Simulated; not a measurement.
**NaCaAlSi₂O₇: field gradients at two levels of theory**

Cell: a computed structure from the Materials Project (it need not be an observed phase), atoms as given.

```cif
data_NaCaAlSi2O7
_symmetry_space_group_name_H-M 'Cmm2'
_symmetry_Int_Tables_number 35
_cell_length_a 10.8863
_cell_length_b 10.9174
_cell_length_c 5.1082
_cell_angle_alpha 90.000
_cell_angle_beta 90.000
_cell_angle_gamma 90.000
loop_
_atom_site_label
_atom_site_type_symbol
_atom_site_symmetry_multiplicity
_atom_site_Wyckoff_symbol
_atom_site_fract_x
_atom_site_fract_y
_atom_site_fract_z
Na Na 4 d 0.3414 0.0000 0.5149
Ca Ca 4 e 0.5000 0.3355 0.4873
Al Al 4 c 0.2500 0.2500 0.0008
Si7 Si 4 d 0.1417 0.0000 0.9540
Si8 Si 4 e 0.5000 0.1428 0.0455
O11 O 4 d 0.1348 0.0000 0.2675
O12 O 4 e 0.5000 0.1536 0.7327
O15 O 2 b 0.5000 0.0000 0.1569
O16 O 2 a 0.0000 0.0000 0.8178
O17 O 8 f 0.6195 0.7912 0.1911
O18 O 8 f 0.7965 0.1215 0.8139
```

One atom of each set is listed; the run and its k-mesh use a cell of 24 atoms with edges of 7.71, 7.71, 5.11 Å.

First run. Level of theory: DFT, PBE, plane waves and PAW, scalar-relativistic, 420 eV cutoff, Γ-centred 3×3×4 k-points, Fermi–Dirac smearing 0.02 eV.

| site | V_zz (10²¹ V/m²) | η |
| --- | --- | --- |
| Na | -0.49 | 0.18 |
| Ca | -2.76 | 0.66 |
| Al | 1.83 | 0.43 |
| Si7 | 3.52 | 0.94 |
| Si8 | -3.05 | 0.26 |
| O11 | 4.54 | 0.14 |
| O12 | 4.32 | 0.15 |
| O15 | 8.02 | 0.24 |
| O16 | 6.51 | 0.50 |
| O17 | 5.47 | 0.59 |
| O18 | 5.58 | 0.49 |

Second run. The same atoms and settings, except that the functional is r2SCAN and the cutoff is 500 eV.

Q: What does the second run give?

A: 

```
site   V_zz     η  change of V_zz
  Na  -0.52  0.19           -0.03
  Ca  -2.85  0.62           -0.09
  Al   1.74  0.44           -0.09
 Si7   3.58  0.95           +0.06
 Si8  -3.13  0.25           -0.08
 O11   4.49  0.14           -0.05
 O12   4.24  0.15           -0.08
 O15   7.90  0.23           -0.12
 O16   6.45  0.50           -0.06
 O17   5.43  0.56           -0.04
 O18   5.52  0.48           -0.06
```

The largest change of V_zz is on O15, from 8.02 to 7.90. In per cent, |V_zz| changes by +3 on Ca, -5 on Al, +2 to +3 on Si, -2 to -1 on O (all sites that start above 0.5).

For the first run: The largest force is 0.3 eV/Å, so the atoms aren't at the calculated equilibrium and relaxing them would move these values.
For the second run: At this cell the principal stresses reach 5 GPa in size with r2SCAN, which can matter for small gradients. The largest force is 0.7 eV/Å, so the atoms aren't at the calculated equilibrium and relaxing them would move these values. With these PAW files V_zz is typically within 2 to 3 % of all-electron values, but misses above 10 % occur on Al.

Of two timed runs behind this (inputs of 24 atoms), the shorter took 60 s of wall time and the longer 1.9 min, on one thread of Arm Neoverse V2. Launch command: `dft run input.yaml --threads 1 --pin off --max-ram 2560MiB --backend cpu --events-out ev --progress --plain --runs-dir out`. The hosts were shared, so the times are rough. The program was a development build.
